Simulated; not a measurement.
# K2Se (Fm-3m): reference runs

Reference runs on K2Se: the cell as given and a disturbed copy.

Program: an electronic-structure code. These are calculated values, not measurements. Logs are shortened: lines on timing, memory, paths and dates and some standing lists are left out, and cuts for length are marked.

**1. The structure**

It takes space group Fm-3m (No. 225, cubic). The conventional cell has a = 7.676 Å, b = 7.676 Å, c = 7.676 Å, α = 90.00°, β = 90.00°, γ = 90.00°. Around Se (site symmetry m-3m) lie 8 K at 3.32 Å. Around K (site symmetry -43m) lie 4 Se at 3.32 Å.

**2. Single point, PBE**

The input, input.yaml:

```yaml
crystal:
  lattice:
    - [0.0, 3.838, 3.838]
    - [3.838, 0.0, 3.838]
    - [3.838, 3.838, 0.0]
  atoms:
    - { symbol: Se, position: [0.0, 0.0, 0.0] }
    - { symbol: K, position: [0.75, 0.75, 0.75] }
    - { symbol: K, position: [0.25, 0.25, 0.25] }
kpoints:
  mp_grid: { grid: [6, 6, 6] }
scf:
  occupations: { method: fermi_dirac, width: 0.05 }
hamiltonian:
  xc: pbe
  pseudopotentials: { kind: all_electron, lapw: { basis_error: 0.001 } }
output:
  forces: true
  stress: true
  eigenvalues: true
  populations: true
```

Potentials or basis: all-electron LAPW, scalar-relativistic.

Run with:

```console
dft run input.yaml --threads 2 --pin off --max-ram 6144MiB --backend cpu --events-out ev --progress --plain --runs-dir out
```

The program printed:

```text
Warning: RAYON_NUM_THREADS=2 ignored (pool sized by the plan → 2); use --threads N
Se: projections on atomic orbitals take those of the free atom 1s2 2s2 2p6 3s2 3p6 3d10 4s2 4p4, of charge +0.00 (hamiltonian.pseudopotentials.projection_atoms)
K: projections on atomic orbitals take those of the free atom 1s2 2s2 2p6 3s2 3p6 4s1, of charge +0.00 (hamiltonian.pseudopotentials.projection_atoms)
LAPW: plane waves up to 5.748 Å⁻¹, error target 1.0e-3 eV per atom; small_component_spin mean_spin; K in spheres of 1.670 Å, 9 of its electrons in bands, Dirac shells []; Se in spheres of 1.654 Å, 24 of its electrons in bands, Dirac shells [] (how accurate: hamiltonian.pseudopotentials.lapw.basis_error, Limitations)
Engine: dft, aarch64-unknown-linux-gnu
Pseudopotentials: kind: all_electron
Pseudopotential: Se, LAPW, valence charge 24, lapw/all_electron/scalar/gaussian/Se, Koelling and Harmon's equation, gaussian nucleus
Pseudopotential: K, LAPW, valence charge 9, lapw/all_electron/scalar/gaussian/K, Koelling and Harmon's equation, gaussian nucleus
Functional definition: PBE
  parameter kappa = 0.804
  parameter beta = 0.06672455060314922
  exchange = pbe_x(kappa = kappa, mu = beta*pi^2/3)
  correlation = pbe_c(beta = beta)
Crystal: 3 atoms, lattice volume = 113.069 Å³
Basis set: ecut = 125.89590743623575 eV, 339 PW (Γ), exchange–correlation at level 2
Bands: 26, of which v1, the nominal top of the filled ones, is band 21 counted from 1 (20 counted from 0)
Symmetry: 48 space group operations
Space group: Fm-3m (ITA 225), of the structure as read, at distance tolerance 4.8e-5 Å
k-points: 16 of 216
Non-local potential: Se, projectors of the file, none
Non-local potential: K, projectors of the file, none
Initial density: superposition of atomic densities (chi_scale 0.1, normalization cell, long waves kept (reshape's long-wave potential 0.00 eV rms))
Initial wavefunctions: plane waves of lowest kinetic energy (no species holds an atomic orbital)
Functional: x = pbe(κ = 0.804, μ = 0.2195149727645171), c = pbe(β = 0.06672455060314922)
iter 1 solved again at ethr=5.75e-3 eV; its pass at ethr=1.00e-1 eV (dr2=2.41e0 eV) is discarded
SCF iter   1: F=—  HF=-98899.260981 eV  |F-HF|=—  |Δ(HF+E_count)|=         —  Δρ=2.41e-2  dr2=2.41e0  ethr=5.75e-3  ⟨swp⟩=2.0  Hψ=2742  notcnv=0
preconditioner: auto → none  [insulator: Δε(μ)=3.386 eV  Ē_g=14.380 eV  σ=0.050 eV  W_gap=1.00  n_scr=14 (ndim 8)  ℏωp=15.6 eV  f_vac=0.051  D(μ)=0.00/eV (n_scr^D=0)  ε∞_Penn≈2.2]
iter 2 solved again at ethr=5.71e-5 eV; its pass at ethr=5.74e-3 eV (dr2=2.40e-2 eV) is discarded
SCF iter   2: F=—  HF=-98898.287121 eV  |F-HF|=—  |Δ(HF+E_count)|=   9.74e-1  Δρ=4.37e-3  dr2=2.40e-2  ethr=5.71e-5  ⟨swp⟩=2.0  Hψ=2353  notcnv=0
SCF iter   3: F=—  HF=-98898.211110 eV  |F-HF|=—  |Δ(HF+E_count)|=   7.60e-2  Δρ=3.36e-3  dr2=4.81e-2  ethr=5.70e-5  ⟨swp⟩=3.0  Hψ=1479  notcnv=0
SCF iter   4: F=—  HF=-98898.219894 eV  |F-HF|=—  |Δ(HF+E_count)|=         —  Δρ=8.16e-4  dr2=2.49e-3  ethr=5.70e-5  ⟨swp⟩=2.9  Hψ=1443  notcnv=0
the basis was enlarged: its passes take 244.4 KiB over the memory plan, 2 of 2 planned eigensolver slots
SCF iter   5: F=—  HF=-98898.221020 eV  |F-HF|=—  |Δ(HF+E_count)|=   1.13e-3  Δρ=1.52e-4  dr2=5.15e-5  ethr=5.93e-6  ⟨swp⟩=3.0  Hψ=1441  notcnv=0
SCF iter   6: F=—  HF=-98898.221231 eV  |F-HF|=—  |Δ(HF+E_count)|=   2.11e-4  Δρ=3.49e-5  dr2=5.23e-6  ethr=1.23e-7  ⟨swp⟩=3.0  Hψ=1417  notcnv=0
SCF iter   7: F=—  HF=-98898.221234 eV  |F-HF|=—  |Δ(HF+E_count)|=   3.07e-6  Δρ=1.07e-5  dr2=4.91e-7  ethr=1.24e-8  ⟨swp⟩=3.0  Hψ=1389  notcnv=0
SCF iter   8: F=-98898.221235 eV  HF=-98898.221234 eV  |F-HF|=2.12e-8  |Δ(HF+E_count)|=   3.72e-8  Δρ=1.32e-6  dr2=4.93e-9  ethr=1.17e-9  ⟨swp⟩=3.0  Hψ=1384  notcnv=0
SCF 1 converged in 8 iterations: F = -98898.221235 eV  dr2 = 4.93e-9
SCF converged after 8 iterations
Free energy (F): -98898.221235 eV
Harris-Foulkes:  -98898.221234 eV  (|F-HF|=2.12e-8)
Internal energy: -98898.221235 eV  (E = F + TS)
E sigma→0 (E₀):  -98898.221235 eV
Fermi energy:    4.381068 eV
--- Per-component energies (eV) ---
  E_band       = -1885.461892
  E_kinetic    = 100691.666067
  E_xc         = -4217.835299
  E_electrostatic = -195372.052002  (all electrons and nuclei)
  E_smearing   = -0.000000  (= −TS)
  E_closure    = 0.000000  (closes the sum)
  E_atoms      = -98889.355647  (free atoms, spherical and without spin; not in F)
  Σ components = -98898.221235   (vs F -98898.221235, Δ=0.00e0)
  Basis errors (estimates in eV, not in F): energy 4.0e-4 per atom: plane waves 3.6e-4 (2.0e-4 summed), levels above the bands 4.3e-50, relativity 3.1e-8, radial functions 4.3e-5, core shells 1.4e-7; eigenvalues (radial functions only) 2.0e-6; not estimated: angular momenta, meshes, grids; target (lapw.basis_error) 1.0e-3; muffin-tin radii K 1.670 Å, Se 1.654 Å
--- Forces (eV/Å), atoms counted from 1 ---
  atom   1  Se    -0.00000000    -0.00000000    -0.00000000
  atom   2  K      0.00000000    -0.00000000    -0.00000000
  atom   3  K      0.00000000    -0.00000000    -0.00000000
  max |Σ_I F_I| component: 1.62e-17 eV/Å
--- Stress (GPa, compression-positive) ---
        0.462753      -0.000000       0.000000
       -0.000000       0.462753       0.000000
        0.000000       0.000000       0.462753
  P = ⅓ Tr σ = 0.4628 GPa (4.628 kbar)
--- Band table (eV; the first three rows and the last of 16) ---
  k-point 0: bands = ["-201.9790", "-141.4445", "-141.4445", "-141.4445", "-41.6561", "-41.6561", "-41.6561", "-41.6544", "-41.6544", "-26.1586", "-26.1041", "-9.7345", "-9.7345", "-9.7345", "-9.5567", "-9.5567", "-9.5567", "-6.8405", "3.0464", "3.0464", "3.0464", "5.3335", "8.5036", "8.5036", "10.5081", "10.5081"]
  k-point 1: bands = ["-201.9790", "-141.4445", "-141.4445", "-141.4445", "-41.6561", "-41.6561", "-41.6561", "-41.6544", "-41.6544", "-26.1548", "-26.1076", "-9.7301", "-9.7240", "-9.7240", "-9.5893", "-9.5699", "-9.5699", "-6.7978", "2.8382", "3.0719", "3.0719", "5.8910", "8.5187", "8.5187", "9.9001", "10.4619"]
  k-point 2: bands = ["-201.9790", "-141.4445", "-141.4445", "-141.4445", "-41.6561", "-41.6561", "-41.6561", "-41.6544", "-41.6544", "-26.1445", "-26.1173", "-9.7270", "-9.6943", "-9.6943", "-9.6454", "-9.6051", "-9.6051", "-6.7169", "2.5966", "3.1227", "3.1227", "6.9081", "8.6211", "8.6211", "8.8054", "10.2525"]
  k-point 15: bands = ["-201.9790", "-141.4445", "-141.4445", "-141.4445", "-41.6561", "-41.6561", "-41.6561", "-41.6544", "-41.6544", "-26.1350", "-26.1259", "-9.8817", "-9.7932", "-9.7187", "-9.5934", "-9.5234", "-9.5119", "-6.6373", "2.6006", "2.9775", "3.1659", "6.7302", "8.4084", "9.0937", "9.6880", "9.9058"]
--- Löwdin populations: 3 sites ---
  site symbol       q [e]
     0     Se     35.2432
     1      K     18.3112
     2      K     18.3112
  spilling = 0.001866 (of n_electrons = 72.000000)
```

It took 2.3 s on 2 threads of Arm Neoverse V2, shared host; peak memory 0.27 GiB.

What came out:

```
Free energy            : -98898.2212 eV
Pressure               : 0.5 GPa
Band gap on the k mesh : 2.15 eV, indirect (least direct gap 2.29 eV)
Loewdin charges        : Se -1.24; K +0.69 e
```

A k mesh can miss the band edges.

**3. Single point, PBE (atoms moved at random, drawn with an rms of 0.05 Å)**

Edit input.yaml of step 2 so:

```diff
@@ -6,5 +6,5 @@
   atoms:
-    - { symbol: Se, position: [0.0, 0.0, 0.0] }
-    - { symbol: K, position: [0.75, 0.75, 0.75] }
-    - { symbol: K, position: [0.25, 0.25, 0.25] }
+    - { symbol: Se, position: [0.000205, -0.006134, 0.007345] }
+    - { symbol: K, position: [0.751419, 0.749383, 0.755245] }
+    - { symbol: K, position: [0.247672, 0.261146, 0.242778] }
 kpoints:
```

Potentials or basis: all-electron LAPW, scalar-relativistic.

Run with:

```console
dft run input.yaml --threads 2 --pin off --max-ram 6144MiB --backend cpu --events-out ev --progress --plain --runs-dir out
```

The program printed:

```text
Warning: RAYON_NUM_THREADS=2 ignored (pool sized by the plan → 2); use --threads N
Se: projections on atomic orbitals take those of the free atom 1s2 2s2 2p6 3s2 3p6 3d10 4s2 4p4, of charge +0.00 (hamiltonian.pseudopotentials.projection_atoms)
K: projections on atomic orbitals take those of the free atom 1s2 2s2 2p6 3s2 3p6 4s1, of charge +0.00 (hamiltonian.pseudopotentials.projection_atoms)
LAPW: plane waves up to 5.910 Å⁻¹, error target 1.0e-3 eV per atom; small_component_spin mean_spin; K in spheres of 1.627 Å, 9 of its electrons in bands, Dirac shells []; Se in spheres of 1.620 Å, 24 of its electrons in bands, Dirac shells [] (how accurate: hamiltonian.pseudopotentials.lapw.basis_error, Limitations)
Engine: dft, aarch64-unknown-linux-gnu
Pseudopotentials: kind: all_electron
Pseudopotential: Se, LAPW, valence charge 24, lapw/all_electron/scalar/gaussian/Se, Koelling and Harmon's equation, gaussian nucleus
Pseudopotential: K, LAPW, valence charge 9, lapw/all_electron/scalar/gaussian/K, Koelling and Harmon's equation, gaussian nucleus
Functional definition: PBE
  parameter kappa = 0.804
  parameter beta = 0.06672455060314922
  exchange = pbe_x(kappa = kappa, mu = beta*pi^2/3)
  correlation = pbe_c(beta = beta)
Crystal: 3 atoms, lattice volume = 113.069 Å³
Basis set: ecut = 133.08865005523177 eV, 411 PW (Γ), exchange–correlation at level 2
Bands: 26, of which v1, the nominal top of the filled ones, is band 21 counted from 1 (20 counted from 0)
Symmetry: 1 space group operations
Space group: P1 (ITA 1), of the structure as read, at distance tolerance 4.8e-5 Å
k-points: 112 of 216 (time reversal used)
Non-local potential: Se, projectors of the file, none
Non-local potential: K, projectors of the file, none
Initial density: superposition of atomic densities (chi_scale 0.1, normalization cell, long waves kept (reshape's long-wave potential 0.00 eV rms))
Initial wavefunctions: plane waves of lowest kinetic energy (no species holds an atomic orbital)
Functional: x = pbe(κ = 0.804, μ = 0.2195149727645171), c = pbe(β = 0.06672455060314922)
iter 1 solved again at ethr=5.96e-3 eV; its pass at ethr=1.00e-1 eV (dr2=2.50e0 eV) is discarded
SCF iter   1: F=—  HF=-98899.257033 eV  |F-HF|=—  |Δ(HF+E_count)|=         —  Δρ=2.45e-2  dr2=2.50e0  ethr=5.96e-3  ⟨swp⟩=2.0  Hψ=19176  notcnv=0
preconditioner: auto → none  [insulator: Δε(μ)=3.375 eV  Ē_g=14.380 eV  σ=0.050 eV  W_gap=1.00  n_scr=14 (ndim 8)  ℏωp=15.6 eV  f_vac=0.051  D(μ)=0.00/eV (n_scr^D=0)  ε∞_Penn≈2.2]
iter 2 solved again at ethr=6.62e-5 eV; its pass at ethr=5.95e-3 eV (dr2=2.78e-2 eV) is discarded
SCF iter   2: F=—  HF=-98898.281393 eV  |F-HF|=—  |Δ(HF+E_count)|=   9.76e-1  Δρ=4.76e-3  dr2=2.78e-2  ethr=6.62e-5  ⟨swp⟩=2.1  Hψ=16550  notcnv=0  defer=1
SCF iter   3: F=—  HF=-98898.205172 eV  |F-HF|=—  |Δ(HF+E_count)|=   7.62e-2  Δρ=3.37e-3  dr2=4.77e-2  ethr=6.62e-5  ⟨swp⟩=3.0  Hψ=10362  notcnv=0
SCF iter   4: F=—  HF=-98898.214089 eV  |F-HF|=—  |Δ(HF+E_count)|=         —  Δρ=8.04e-4  dr2=2.26e-3  ethr=6.62e-5  ⟨swp⟩=3.0  Hψ=10117  notcnv=0
the basis was enlarged: its passes take 112.2 KiB over the memory plan, 2 of 2 planned eigensolver slots
SCF iter   5: F=—  HF=-98898.215206 eV  |F-HF|=—  |Δ(HF+E_count)|=   1.12e-3  Δρ=1.57e-4  dr2=5.07e-5  ethr=5.39e-6  ⟨swp⟩=3.0  Hψ=10140  notcnv=0
SCF iter   6: F=—  HF=-98898.215404 eV  |F-HF|=—  |Δ(HF+E_count)|=   1.98e-4  Δρ=3.44e-5  dr2=5.03e-6  ethr=1.21e-7  ⟨swp⟩=3.0  Hψ=9928  notcnv=0
SCF iter   7: F=—  HF=-98898.215407 eV  |F-HF|=—  |Δ(HF+E_count)|=   2.84e-6  Δρ=1.06e-5  dr2=4.87e-7  ethr=1.20e-8  ⟨swp⟩=3.0  Hψ=9724  notcnv=0
SCF iter   8: F=-98898.215407 eV  HF=-98898.215407 eV  |F-HF|=1.99e-8  |Δ(HF+E_count)|=   5.01e-8  Δρ=1.45e-6  dr2=6.25e-9  ethr=1.16e-9  ⟨swp⟩=3.0  Hψ=9704  notcnv=0
SCF 1 converged in 8 iterations: F = -98898.215407 eV  dr2 = 6.25e-9
SCF converged after 8 iterations
Free energy (F): -98898.215407 eV
Harris-Foulkes:  -98898.215407 eV  (|F-HF|=1.99e-8)
Internal energy: -98898.215407 eV  (E = F + TS)
E sigma→0 (E₀):  -98898.215407 eV
Fermi energy:    4.381178 eV
--- Per-component energies (eV) ---
  E_band       = -1885.451943
  E_kinetic    = 100691.705492
  E_xc         = -4217.843464
  E_electrostatic = -195372.077435  (all electrons and nuclei)
  E_smearing   = -0.000000  (= −TS)
  E_closure    = 0.000000  (closes the sum)
  E_atoms      = -98889.355647  (free atoms, spherical and without spin; not in F)
  Σ components = -98898.215407   (vs F -98898.215407, Δ=0.00e0)
  Basis errors (estimates in eV, not in F): energy 4.4e-4 per atom: plane waves 3.9e-4 (2.2e-4 summed), levels above the bands 4.1e-50, relativity 3.2e-8, radial functions 4.6e-5, core shells 2.9e-7; eigenvalues (radial functions only) 2.8e-6; not estimated: angular momenta, meshes, grids; target (lapw.basis_error) 1.0e-3; muffin-tin radii K 1.627 Å, Se 1.620 Å
--- Forces (eV/Å), atoms counted from 1 ---
  atom   1  Se     0.03567222    -0.07415978     0.08955009
  atom   2  K     -0.01478058    -0.02937840    -0.01144004
  atom   3  K     -0.02089853     0.10354832    -0.07812251
  max |Σ_I F_I| component: 1.25e-5 eV/Å
--- Stress (GPa, compression-positive) ---
        0.487644      -0.067726       0.132677
       -0.067726       0.486534      -0.010252
        0.132677      -0.010252       0.480515
  P = ⅓ Tr σ = 0.4849 GPa (4.849 kbar)
--- Band table (eV; the first three rows and the last of 112) ---
  k-point 0: bands = ["-201.9781", "-141.4447", "-141.4436", "-141.4425", "-41.6559", "-41.6555", "-41.6547", "-41.6535", "-41.6533", "-26.1591", "-26.1043", "-9.7383", "-9.7365", "-9.7319", "-9.5597", "-9.5562", "-9.5553", "-6.8402", "3.0364", "3.0456", "3.0591", "5.3329", "8.5042", "8.5067", "10.4656", "10.5005"]
  k-point 1: bands = ["-201.9781", "-141.4447", "-141.4436", "-141.4425", "-41.6559", "-41.6555", "-41.6547", "-41.6535", "-41.6533", "-26.1553", "-26.1077", "-9.7341", "-9.7260", "-9.7215", "-9.5908", "-9.5696", "-9.5682", "-6.7993", "2.8471", "3.0621", "3.0690", "5.8947", "8.5128", "8.5266", "9.8831", "10.4548"]
  k-point 2: bands = ["-201.9781", "-141.4447", "-141.4436", "-141.4425", "-41.6559", "-41.6555", "-41.6547", "-41.6535", "-41.6533", "-26.1451", "-26.1173", "-9.7307", "-9.6969", "-9.6923", "-9.6452", "-9.6043", "-9.6028", "-6.7216", "2.6018", "3.1127", "3.1139", "6.9200", "8.6035", "8.6408", "8.8237", "10.2458"]
  k-point 111: bands = ["-201.9781", "-141.4447", "-141.4436", "-141.4425", "-41.6559", "-41.6555", "-41.6547", "-41.6535", "-41.6533", "-26.1322", "-26.1299", "-9.7357", "-9.6778", "-9.6601", "-9.6558", "-9.6474", "-9.6305", "-6.6749", "2.5220", "3.1514", "3.1541", "7.6892", "7.8678", "8.6785", "8.7548", "10.3926"]
--- Löwdin populations: 3 sites ---
  site symbol       q [e]
     0     Se     35.2434
     1      K     18.3112
     2      K     18.3109
  spilling = 0.001868 (of n_electrons = 72.000000)
```

populations.tsv:

```text
# site	symbol	l	j	q
# orbitals = lowdin
# n_electrons = 72.000000
# spilling = 0.001868
# projection_atom_Se: 1s2 2s2 2p6 3s2 3p6 3d10 4s2 4p4
# projection_atom_K: 1s2 2s2 2p6 3s2 3p6 4s1
0	Se	0_1S	-	1.999997
0	Se	0_2S	-	1.999844
0	Se	0_3S	-	1.996757
0	Se	0_4S	-	1.866977
0	Se	1_2P	-	5.999999
0	Se	1_3P	-	5.999679
0	Se	1_4P	-	5.380245
0	Se	2_3D	-	9.999918
1	K	0_1S	-	1.999986
1	K	0_2S	-	1.999125
1	K	0_3S	-	1.973109
1	K	0_4S	-	0.349023
1	K	1_2P	-	5.999985
1	K	1_3P	-	5.989971
2	K	0_1S	-	1.999986
2	K	0_2S	-	1.999124
2	K	0_3S	-	1.973108
2	K	0_4S	-	0.348684
2	K	1_2P	-	5.999985
2	K	1_3P	-	5.989967
```

It took 21 s on 2 threads of Arm Neoverse V2, shared host; peak memory 0.44 GiB.

What came out:

```
Free energy            : -98898.2154 eV
Pressure               : 0.5 GPa
Largest force          : 0.131 eV/Å
Band gap on the k mesh : 2.14 eV, indirect (least direct gap 2.27 eV)
Loewdin charges        : Se -1.24; K +0.69 e
```

Forces in eV/Å, atoms in the order of the input:
```
Se   0.036 -0.074  0.090
K   -0.015 -0.029 -0.011
K   -0.021  0.104 -0.078
```

A k mesh can miss the band edges.
